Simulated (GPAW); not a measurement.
**BaTiO3 in GPAW: the effect of target pressure**

Crystal: BaTiO3.

```
Ba Ti O
1.0
     2.82737    1.63238    2.31839
    -2.82737    1.63238    2.31839
     0.00000   -3.26476    2.31839
Ba Ti O
1 1 3
Direct
  0.00000 0.00000 0.00000
  0.48450 0.48450 0.48450
  0.50860 0.01750 0.50860
  0.01750 0.50860 0.50860
  0.50860 0.50860 0.01750
```

Alike in all runs:

| Quantity | Value |
| --- | --- |
| Program | GPAW 26.7.0 |
| Task | relaxation of cell and atoms |
| Functional | PBEsol |
| Potentials or basis | PAW data sets generated in the run's folder for this functional |
| Cutoff | 800 eV |
| Basis | pw |
| k mesh | 4 × 4 × 4 |
| Occupations | fermi-dirac, width 0.05 eV |
| Spin | no spin polarisation |

Each run relaxes the cell or the atoms first.

```csv
target pressure,target pressure,relaxed volume (Å³/atom),gap on the mesh (eV)
0 GPa,-,12.83,2.29
2 GPa,2 GPa,12.63,2.23
5 GPa,5 GPa,?,?
10 GPa,10 GPa,12.04,1.98
20 GPa,20 GPa,11.54,1.92
30 GPa,30 GPa,11.14,1.93
```

Question: What does the run with target pressure 5 GPa give?

Answer: Relaxed volume 12.39 Å³/atom; gap on the mesh 2.11 eV.

Worked out: In Murnaghan's law V^(-B') rises as a straight line in P. The other rows fit best with B' = 6.5, V0 = 12.82 Å³/atom and B0 = 131 GPa, which gives 12.39 Å³/atom at 5 GPa, against the run's 12.39. A parabola through the other rows of the gap on the mesh, of slope -0.0279 eV per GPa there, gives 2.13 eV, against the run's 2.11.

Caveats: the real-space grid changes only in steps as the cell moves; spin-orbit coupling is left out, which moves the levels of the heavy elements.

A k mesh can miss the band edges.

Cost: 6 timed runs behind this (PBEsol cell relaxation; inputs of 5 atoms) needed 2.5 to 6.4 min of wall time each (median 4.5 min), on one thread of Arm Neoverse V1. The hosts were shared with other jobs.
